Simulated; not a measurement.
**TiCr2: reading a single point**

```xyz
12
Lattice="4.9796 0.0000 0.0000 -2.4898 4.3124 0.0000 0.0000 0.0000 8.0822" Properties=species:S:1:pos:R:3 pbc="T T T"
Cr    2.4898    2.8721    2.0206
Cr   -1.2424    3.5923    6.0617
Cr    1.2474    0.7202    2.0206
Cr    0.0000    1.4404    6.0617
Cr    3.7322    0.7202    2.0206
Cr    1.2424    3.5923    6.0617
Cr    0.0000    0.0000    0.0000
Cr    0.0000    0.0000    4.0411
Ti   -0.0002    2.8751    0.5051
Ti    2.4895    1.4373    4.5462
Ti   -0.0002    2.8751    3.5360
Ti    2.4898    1.4378    7.5771
```

Level: PBE, no spin polarisation; 420 eV; 8×8×4 Γ-centred mesh; fermi-dirac occupations (width 0.1 eV); the program, fixed geometry.

- Forces: The largest is on Cr1 (and as large on other atoms): 0.51 eV/Å, components (0.00, -0.51, 0.00). It makes 125° with the line to a nearest neighbour, Cr7 at 2.48 Å.
- Electronic structure: It is a metal, with about 8.7 states/eV a cell as the mean within 0.25 eV of the Fermi level, mostly Cr d (67 %) and Ti d (21 %).
- Contacts: Cr–Cr at 2.48 Å: least valence density 0.37 e/Å³ and ELF 0.27 there. Cr–Ti at 2.90 Å: least valence density 0.21 e/Å³ and ELF 0.27 there. Ti–Ti at 3.03 Å: least valence density 0.15 e/Å³ and ELF 0.19 there. These are pseudo-fields; inside the PAW spheres they differ from the all-electron ones.
- Formation energy: -0.05 eV an atom against the elements' usual phases (free molecules for gases, crystals otherwise, with no correction for O₂ or N₂), too near zero to call. Relaxing would lower it.
- Stress: The pressure is -11.8 GPa (compression positive), so with the atoms held at these fractions the cell would first shrink.
- Charges: Bader charges in e: Ti +1.13, Cr -0.57. In the mean Ti gives up most and Cr takes most.

Origin: a database entry at a rescaled volume. Caveats: no spin polarisation, so a magnetic state may lie lower; atoms or cell far from equilibrium.

The run behind this (12 atoms in its input) needed 2.7 min of wall time on one thread (processor not recorded). The program was a development build.
